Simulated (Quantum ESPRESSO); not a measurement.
Crystal: ScAg.

```xyz
2
Lattice="3.4120 0.0000 0.0000 0.0000 3.4120 0.0000 0.0000 0.0000 3.4120" Properties=species:S:1:pos:R:3 pbc="T T T"
Ag    0.0000    0.0000    0.0000
Sc    1.7060    1.7060    1.7060
```

| Quantity | Value |
| --- | --- |
| Program | Quantum ESPRESSO 7.5 |
| Task | single point |
| Functional | PBE |
| Potentials or basis | SSSP 1.3 efficiency PBE |
| Cutoff | 816 eV |
| Density cutoff | 3265 eV |
| k mesh | 8 × 8 × 8 |
| Occupations | fermi-dirac, width 0.05 eV |
| Spin | no spin polarisation |

On this cell: pressure 1.8 GPa; largest force zero by symmetry; band gap on the k mesh none (metal or under the smearing width).

The same run follows on a disturbed copy (atoms moved at random, drawn with an rms of 0.05 Å):

```xyz
2
Lattice="3.4120 0.0000 0.0000 0.0000 3.4120 0.0000 0.0000 0.0000 3.4120" Properties=species:S:1:pos:R:3 pbc="T T T"
Ag   -0.0589    0.0371   -0.0155
Sc    1.7637    1.7395    1.7249
```

Task: What changes?

Result: The energy (extrapolated to zero smearing) moves by +12.4 meV/atom; pressure 2.2 GPa; largest force 0.405 eV/Å; band gap on the k mesh none (metal or under the smearing width).

Forces on the atoms (eV/Å):
```
Ag   0.387 -0.012  0.118
Sc  -0.387  0.012 -0.118
```

Stress tensor (GPa, compression positive):
```
 2.03 -0.02  0.16
-0.02  2.25 -0.01
 0.16 -0.01  2.23
```

Time and hardware: of two timed runs behind this (PBE single point; inputs of 2 atoms), the shorter took 16 s of wall time and the longer 1.8 min, on one thread of Arm Neoverse V1. Launch command of the longer: `OMP_NUM_THREADS=1 pw.x -in pw.in > pw.out`. The hosts were shared with other jobs.
